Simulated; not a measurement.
A 2-atom cell of BN (F-43m) from a materials database (r2SCAN geometry), in the program:

```cif
data_structure
_symmetry_space_group_name_H-M 'F-43m'
_symmetry_Int_Tables_number 216
_cell_length_a 3.6096
_cell_length_b 3.6096
_cell_length_c 3.6096
_cell_angle_alpha 90.000
_cell_angle_beta 90.000
_cell_angle_gamma 90.000
_cell_volume 47.03
loop_
_atom_site_label
_atom_site_type_symbol
_atom_site_symmetry_multiplicity
_atom_site_Wyckoff_symbol
_atom_site_fract_x
_atom_site_fract_y
_atom_site_fract_z
_atom_site_occupancy
B1 B 4 a 0.00000 0.00000 0.00000 1
N1 N 4 c 0.25000 0.25000 0.25000 1
```

G0W0@PBE with 87 empty bands, a screening cutoff of 220 eV and an 8×8×8 mesh (PAW, contour deformation) gives 6.140 eV over the mesh points, from a PBE gap of 4.476 eV; it sums over 91 bands with 89 plane waves in the screening and a wave cutoff of 420 eV. G0W0 values are finite-basis, finite-mesh values. Calculated for a static, non-magnetic cell.

Question: Estimate the gap with starting point PBE0.

Answer: 6.792 eV (+0.652 eV), from a Kohn-Sham gap of 6.558 eV.

Question: Estimate the gap with empty bands 160, screening cutoff 300 eV.

Answer: 6.212 eV (+0.072 eV), from a Kohn-Sham gap of 4.476 eV.

Run times: 3 timed runs behind this (inputs of 2 atoms) took 6.8 to 11 s of wall time each, on one NVIDIA H100 GPU, with 4 threads of AMD EPYC 7R13 (Zen 3). The hosts were shared, and the program was a development build.
